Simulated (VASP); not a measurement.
# GaAs: thermal conductivity by swapped velocities (Müller-Plathe)

GaAs, F-43m (no. 216), 320 atoms in the cell. PBE, reverse non-equilibrium molecular dynamics; PAW potentials As, Ga (PBE set).

Ensemble: NVE with velocity swaps; Target temperature (K): 500; Forces from: machine-learned force field; Force field trained on: 32 atoms, 2x2x2 mesh.

## Input

INCAR.step1:
```
SYSTEM = GaAs
ML_LMLFF = .True. ; ML_MODE = run
IBRION = 0 ; ISYM = 0
ML_OUTBLOCK = 10 ; TEBEG = 500
TEEND = 500 ; MDALGO = 3
LANGEVIN_GAMMA = 10 10 ; ISIF = 2
NSW = 4000 ; POTIM = 3.0
RANDOM_SEED = 776891 0 0
```

INCAR.step2:
```
SYSTEM = GaAs
ML_LMLFF = .True. ; ML_MODE = run
IBRION = 0 ; ISYM = 0
ML_OUTBLOCK = 200 ; TEBEG = 500
TEEND = 500 ; MDALGO = 1
ANDERSEN_PROB = 0.0 ; ISIF = 2
NSW = 120000 ; POTIM = 3.0
RANDOM_SEED = 776891 0 0 ; FMP_ACTIVE = .TRUE. .TRUE.
FMP_DIRECTION = 3 ; FMP_SNUMBER = 12
FMP_SWAPNUM = 1 ; FMP_PERIOD = 200
```

KPOINTS:
```
k-points
0
Gamma
  1 1 1
```

POSCAR.step1:
```
GaAs
1.0
   11.3074000000      0.0000000000      0.0000000000
    0.0000000000     11.3074000000      0.0000000000
    0.0000000000      0.0000000000     56.5370000000
As Ga
160 160
Direct
    0.1250000000      0.1250000000      0.0250000000
    0.1250000000      0.1250000000      0.1250000000
    0.1250000000      0.1250000000      0.2250000000
    0.1250000000      0.1250000000      0.3250000000
    0.1250000000      0.1250000000      0.4250000000
    0.1250000000      0.1250000000      0.5250000000
    0.1250000000      0.1250000000      0.6250000000
    0.1250000000      0.1250000000      0.7250000000
    0.1250000000      0.1250000000      0.8250000000
    0.1250000000      0.1250000000      0.9250000000
    0.1250000000      0.6250000000      0.0250000000
    0.1250000000      0.6250000000      0.1250000000
    0.1250000000      0.6250000000      0.2250000000
    0.1250000000      0.6250000000      0.3250000000
    0.1250000000      0.6250000000      0.4250000000
    0.1250000000      0.6250000000      0.5250000000
    0.1250000000      0.6250000000      0.6250000000
    0.1250000000      0.6250000000      0.7250000000
    0.1250000000      0.6250000000      0.8250000000
    0.1250000000      0.6250000000      0.9250000000
    0.6250000000      0.1250000000      0.0250000000
    0.6250000000      0.1250000000      0.1250000000
    0.6250000000      0.1250000000      0.2250000000
    0.6250000000      0.1250000000      0.3250000000
    0.6250000000      0.1250000000      0.4250000000
    0.6250000000      0.1250000000      0.5250000000
    0.6250000000      0.1250000000      0.6250000000
    0.6250000000      0.1250000000      0.7250000000
    0.6250000000      0.1250000000      0.8250000000
    0.6250000000      0.1250000000      0.9250000000
    0.6250000000      0.6250000000      0.0250000000
    0.6250000000      0.6250000000      0.1250000000
    0.6250000000      0.6250000000      0.2250000000
    0.6250000000      0.6250000000      0.3250000000
    0.6250000000      0.6250000000      0.4250000000
    0.6250000000      0.6250000000      0.5250000000
    0.6250000000      0.6250000000      0.6250000000
    0.6250000000      0.6250000000      0.7250000000
    0.6250000000      0.6250000000      0.8250000000
    0.6250000000      0.6250000000      0.9250000000
    0.1250000000      0.3750000000      0.0750000000
    0.1250000000      0.3750000000      0.1750000000
    0.1250000000      0.3750000000      0.2750000000
    0.1250000000      0.3750000000      0.3750000000
    0.1250000000      0.3750000000      0.4750000000
    0.1250000000      0.3750000000      0.5750000000
    0.1250000000      0.3750000000      0.6750000000
    0.1250000000      0.3750000000      0.7750000000
    0.1250000000      0.3750000000      0.8750000000
    0.1250000000      0.3750000000      0.9750000000
    0.1250000000      0.8750000000      0.0750000000
    0.1250000000      0.8750000000      0.1750000000
    0.1250000000      0.8750000000      0.2750000000
    0.1250000000      0.8750000000      0.3750000000
    0.1250000000      0.8750000000      0.4750000000
    0.1250000000      0.8750000000      0.5750000000
    0.1250000000      0.8750000000      0.6750000000
    0.1250000000      0.8750000000      0.7750000000
    0.1250000000      0.8750000000      0.8750000000
    0.1250000000      0.8750000000      0.9750000000
    0.6250000000      0.3750000000      0.0750000000
    0.6250000000      0.3750000000      0.1750000000
    0.6250000000      0.3750000000      0.2750000000
    0.6250000000      0.3750000000      0.3750000000
    0.6250000000      0.3750000000      0.4750000000
    0.6250000000      0.3750000000      0.5750000000
    0.6250000000      0.3750000000      0.6750000000
    0.6250000000      0.3750000000      0.7750000000
    0.6250000000      0.3750000000      0.8750000000
[... 199 lines left out ...]
    0.7500000000      0.0000000000      0.8500000000
    0.7500000000      0.0000000000      0.9500000000
    0.7500000000      0.5000000000      0.0500000000
    0.7500000000      0.5000000000      0.1500000000
    0.7500000000      0.5000000000      0.2500000000
    0.7500000000      0.5000000000      0.3500000000
    0.7500000000      0.5000000000      0.4500000000
    0.7500000000      0.5000000000      0.5500000000
    0.7500000000      0.5000000000      0.6500000000
    0.7500000000      0.5000000000      0.7500000000
    0.7500000000      0.5000000000      0.8500000000
    0.7500000000      0.5000000000      0.9500000000
    0.2500000000      0.2500000000      0.0000000000
    0.2500000000      0.2500000000      0.1000000000
    0.2500000000      0.2500000000      0.2000000000
    0.2500000000      0.2500000000      0.3000000000
    0.2500000000      0.2500000000      0.4000000000
    0.2500000000      0.2500000000      0.5000000000
    0.2500000000      0.2500000000      0.6000000000
    0.2500000000      0.2500000000      0.7000000000
    0.2500000000      0.2500000000      0.8000000000
    0.2500000000      0.2500000000      0.9000000000
    0.2500000000      0.7500000000      0.0000000000
    0.2500000000      0.7500000000      0.1000000000
    0.2500000000      0.7500000000      0.2000000000
    0.2500000000      0.7500000000      0.3000000000
    0.2500000000      0.7500000000      0.4000000000
    0.2500000000      0.7500000000      0.5000000000
    0.2500000000      0.7500000000      0.6000000000
    0.2500000000      0.7500000000      0.7000000000
    0.2500000000      0.7500000000      0.8000000000
    0.2500000000      0.7500000000      0.9000000000
    0.7500000000      0.2500000000      0.0000000000
    0.7500000000      0.2500000000      0.1000000000
    0.7500000000      0.2500000000      0.2000000000
    0.7500000000      0.2500000000      0.3000000000
    0.7500000000      0.2500000000      0.4000000000
    0.7500000000      0.2500000000      0.5000000000
    0.7500000000      0.2500000000      0.6000000000
    0.7500000000      0.2500000000      0.7000000000
    0.7500000000      0.2500000000      0.8000000000
    0.7500000000      0.2500000000      0.9000000000
    0.7500000000      0.7500000000      0.0000000000
    0.7500000000      0.7500000000      0.1000000000
    0.7500000000      0.7500000000      0.2000000000
    0.7500000000      0.7500000000      0.3000000000
    0.7500000000      0.7500000000      0.4000000000
    0.7500000000      0.7500000000      0.5000000000
    0.7500000000      0.7500000000      0.6000000000
    0.7500000000      0.7500000000      0.7000000000
    0.7500000000      0.7500000000      0.8000000000
    0.7500000000      0.7500000000      0.9000000000
```

Commands (each step's output is kept before the next begins):
```
cat potpaw_PBE.64/As/POTCAR potpaw_PBE.64/Ga/POTCAR > POTCAR
cp ../ML_FF ML_FF
cp INCAR.step1 INCAR
cp POSCAR.step1 POSCAR
mpirun -np 8 vasp_std > vasp.out
cp CONTCAR POSCAR
cp ../ML_FF ML_FF
cp INCAR.step2 INCAR
mpirun -np 8 vasp_std > vasp.out
```

## Result

- Thermal conductivity (W/(m K)): 1.31
- Temperature gradient (K/Å): 1.53
- Heat flux (W/m²): 2e10
- Energy moved per swap (eV): 0.192
- Length of the cell (Å): 56.5
- Mean temperature (K): 509

Temperature along the cell:

| Slab | Temperature (K) | Atoms |
|---|---|---|
| 1 | 485 | 27.0 |
| 2 | 492 | 24.0 |
| 3 | 499 | 29.1 |
| 4 | 508 | 26.9 |
| 5 | 518 | 24.0 |
| 6 | 521 | 29.0 |
| 7 | 530 | 27.0 |
| 8 | 513 | 24.0 |
| 9 | 515 | 28.9 |
| 10 | 518 | 27.1 |
| 11 | 494 | 24.0 |
| 12 | 491 | 29.0 |

REPORT:
```
MDALGO =   1
         ANDERSEN_PROB =  0.00000000
           FMP_SNUMBER =   12
         FMP_DIRECTION =  3
            FMP_PERIOD =     200
           FMP_SWAPNUM =     1
            FMP_ACTIVE =  T T
               SCALING =       0
                 CNEXP =     9.000   14.000
           RANDOM_SEED =            776891                0                0

   original number of atomic DOF:        957
   number of independent constraints:      0
   number of active DOF:                 957

========================================
         MD step No.     200
========================================

  >Mueller_Plathe_Method
   tat>        1       1   116.177
   tat>        2       2   445.881
   tat>        3       3   148.510
   tat>        4       4   886.729
   tat>        5       6   191.458
   tat>        6       7   857.935
   tat>        7       8   990.129
   tat>        8       9   907.208
   tat>        9      10   281.762
   tat>       10      12   904.015
   tat>       11       1   606.973
   tat>       12       2   262.224
   tat>       13       3   838.781
   tat>       14       4   263.747
   tat>       15       6   558.811
   tat>       16       7   328.580
[... left out ...]
   tat>       44       5   314.449
   tat>       45       6   188.353
   tat>       46       7  1108.304
   tat>       47       9   113.817
   tat>       48      10   107.289
   tat>       49      11   446.587
   tat>       50      12   475.555
   tat>       51       1  1061.697
   tat>       52       3   159.227
   tat>       53       4   451.181
   tat>       54       5   684.659
   tat>       55       6    21.728
   tat>       56       7   230.503
   tat>       57       9   436.901
   tat>       58      10   630.898
   tat>       59      11   581.743
   tat>       60      12   329.767
   tat>       61       1  1199.091
   tat>       62       3   328.176
   tat>       63       4   328.376
   tat>       64       5   243.879
   tat>       65       6  1697.802
   tat>       66       7  2694.097
   tat>       67       9   139.437
   tat>       68
```

REPORT.step1:
```
MDALGO =   3
        LANGEVIN_GAMMA =    10.000   10.000
               SCALING =       0
                 CNEXP =     9.000   14.000
           RANDOM_SEED =            776891                0                0

   original number of atomic DOF:        960
   number of independent constraints:      0
   number of active DOF:                 960

  Atomic velocities initialized by STEP_tb

========================================
         MD step No.      10
========================================

  >Energies
                    E_tot             E_pot             E_kin               EPS                ES
   e_b>   -0.13028790E+04   -0.13138069E+04    0.10927954E+02    0.00000000E+00    0.00000000E+00

  >Temperature
               T_sim     T_inst
   tmprt>    500.000    264.193

           RANDOM_SEED =            776891            21120                0

[... steps left out ...]

========================================
         MD step No.    4000
========================================

  >Energies
                    E_tot             E_pot             E_kin               EPS                ES
   e_b>   -0.12831021E+04   -0.13029167E+04    0.19814551E+02    0.00000000E+00    0.00000000E+00

  >Temperature
               T_sim     T_inst
   tmprt>    500.000    479.035

           RANDOM_SEED =            776891           681921                7
```

OSZICAR:
```
200 T=   530. E= -.12828781E+04 F= -.13047398E+04 E0= -.13047398E+04  EK= 0.21862E+02 SP= 0.00E+00 SK= 0.00E+00
    400 T=   483. E= -.12828656E+04 F= -.13027650E+04 E0= -.13027650E+04  EK= 0.19899E+02 SP= 0.00E+00 SK= 0.00E+00
    600 T=   522. E= -.12828802E+04 F= -.13043989E+04 E0= -.13043989E+04  EK= 0.21519E+02 SP= 0.00E+00 SK= 0.00E+00
    800 T=   491. E= -.12828763E+04 F= -.13031055E+04 E0= -.13031055E+04  EK= 0.20229E+02 SP= 0.00E+00 SK= 0.00E+00
   1000 T=   515. E= -.12828715E+04 F= -.13041059E+04 E0= -.13041059E+04  EK= 0.21234E+02 SP= 0.00E+00 SK= 0.00E+00
   1200 T=   497. E= -.12828750E+04 F= -.13033869E+04 E0= -.13033869E+04  EK= 0.20512E+02 SP= 0.00E+00 SK= 0.00E+00
   1400 T=   519. E= -.12828743E+04 F= -.13042819E+04 E0= -.13042819E+04  EK= 0.21408E+02 SP= 0.00E+00 SK= 0.00E+00
   1600 T=   502. E= -.12828747E+04 F= -.13035596E+04 E0= -.13035596E+04  EK= 0.20685E+02 SP= 0.00E+00 SK= 0.00E+00
   1800 T=   496. E= -.12828808E+04 F= -.13033483E+04 E0= -.13033483E+04  EK= 0.20467E+02 SP= 0.00E+00 SK= 0.00E+00
   2000 T=   504. E= -.12828758E+04 F= -.13036738E+04 E0= -.13036738E+04  EK= 0.20798E+02 SP= 0.00E+00 SK= 0.00E+00
[... left out ...]
 101600 T=   517. E= -.12828652E+04 F= -.13041684E+04 E0= -.13041684E+04  EK= 0.21303E+02 SP= 0.00E+00 SK= 0.00E+00
 104600 T=   495. E= -.12828586E+04 F= -.13032858E+04 E0= -.13032858E+04  EK= 0.20427E+02 SP= 0.00E+00 SK= 0.00E+00
 107800 T=   481. E= -.12828533E+04 F= -.13026681E+04 E0= -.13026681E+04  EK= 0.19815E+02 SP= 0.00E+00 SK= 0.00E+00
 110800 T=   533. E= -.12828601E+04 F= -.13048289E+04 E0= -.13048289E+04  EK= 0.21969E+02 SP= 0.00E+00 SK= 0.00E+00
 113800 T=   512. E= -.12828734E+04 F= -.13039988E+04 E0= -.13039988E+04  EK= 0.21125E+02 SP= 0.00E+00 SK= 0.00E+00
 117000 T=   529. E= -.12828698E+04 F= -.13046927E+04 E0= -.13046927E+04  EK= 0.21823E+02 SP= 0.00E+00 SK= 0.00E+00
 120000 T=   501. E= -.12828527E+04 F= -.13035117E+04 E0= -.13035117E+04  EK= 0.20659E+02 SP= 0.00E+00 SK= 0.00E+00
```

OSZICAR.step1:
```
10 T=   264. E= -.13028790E+04 F= -.13138069E+04 E0= -.13138069E+04  EK= 0.10928E+02 SP= 0.00E+00 SK= 0.00E+00
     20 T=   375. E= -.12975343E+04 F= -.13130620E+04 E0= -.13130620E+04  EK= 0.15528E+02 SP= 0.00E+00 SK= 0.00E+00
     30 T=   369. E= -.12936854E+04 F= -.13089371E+04 E0= -.13089371E+04  EK= 0.15252E+02 SP= 0.00E+00 SK= 0.00E+00
     40 T=   403. E= -.12906029E+04 F= -.13072706E+04 E0= -.13072706E+04  EK= 0.16668E+02 SP= 0.00E+00 SK= 0.00E+00
     50 T=   406. E= -.12887378E+04 F= -.13055170E+04 E0= -.13055170E+04  EK= 0.16779E+02 SP= 0.00E+00 SK= 0.00E+00
     60 T=   443. E= -.12871634E+04 F= -.13055031E+04 E0= -.13055031E+04  EK= 0.18340E+02 SP= 0.00E+00 SK= 0.00E+00
     70 T=   463. E= -.12852743E+04 F= -.13044238E+04 E0= -.13044238E+04  EK= 0.19149E+02 SP= 0.00E+00 SK= 0.00E+00
     80 T=   481. E= -.12840506E+04 F= -.13039595E+04 E0= -.13039595E+04  EK= 0.19909E+02 SP= 0.00E+00 SK= 0.00E+00
     90 T=   521. E= -.12834431E+04 F= -.13049942E+04 E0= -.13049942E+04  EK= 0.21551E+02 SP= 0.00E+00 SK= 0.00E+00
    100 T=   499. E= -.12834997E+04 F= -.13041412E+04 E0= -.13041412E+04  EK= 0.20642E+02 SP= 0.00E+00 SK= 0.00E+00
[... left out ...]
   3390 T=   512. E= -.12826156E+04 F= -.13038091E+04 E0= -.13038091E+04  EK= 0.21193E+02 SP= 0.00E+00 SK= 0.00E+00
   3490 T=   503. E= -.12838556E+04 F= -.13046699E+04 E0= -.13046699E+04  EK= 0.20814E+02 SP= 0.00E+00 SK= 0.00E+00
   3590 T=   456. E= -.12855573E+04 F= -.13044370E+04 E0= -.13044370E+04  EK= 0.18880E+02 SP= 0.00E+00 SK= 0.00E+00
   3690 T=   455. E= -.12854670E+04 F= -.13042797E+04 E0= -.13042797E+04  EK= 0.18813E+02 SP= 0.00E+00 SK= 0.00E+00
   3800 T=   477. E= -.12870775E+04 F= -.13068138E+04 E0= -.13068138E+04  EK= 0.19736E+02 SP= 0.00E+00 SK= 0.00E+00
   3900 T=   505. E= -.12845769E+04 F= -.13054552E+04 E0= -.13054552E+04  EK= 0.20878E+02 SP= 0.00E+00 SK= 0.00E+00
   4000 T=   479. E= -.12831021E+04 F= -.13029167E+04 E0= -.13029167E+04  EK= 0.19815E+02 SP= 0.00E+00 SK= 0.00E+00
```

Limits: the forces come from a machine-learned force field (ML_FF) trained on 32 atoms, 2x2x2 mesh in a run that isn't shown, not from a calculation at each step; phonons with free paths longer than the cell are missing, so the conductivity lies far below the bulk's, by a factor of ten to a hundred and more in good conductors, and single runs scatter by up to a third; cells of several lengths, 1/conductivity against 1/length, lead to the bulk value.

VASP 6.6.1 took 1286 s on 8 cores (Intel Xeon Platinum 8488C (Sapphire Rapids)), a shared host.
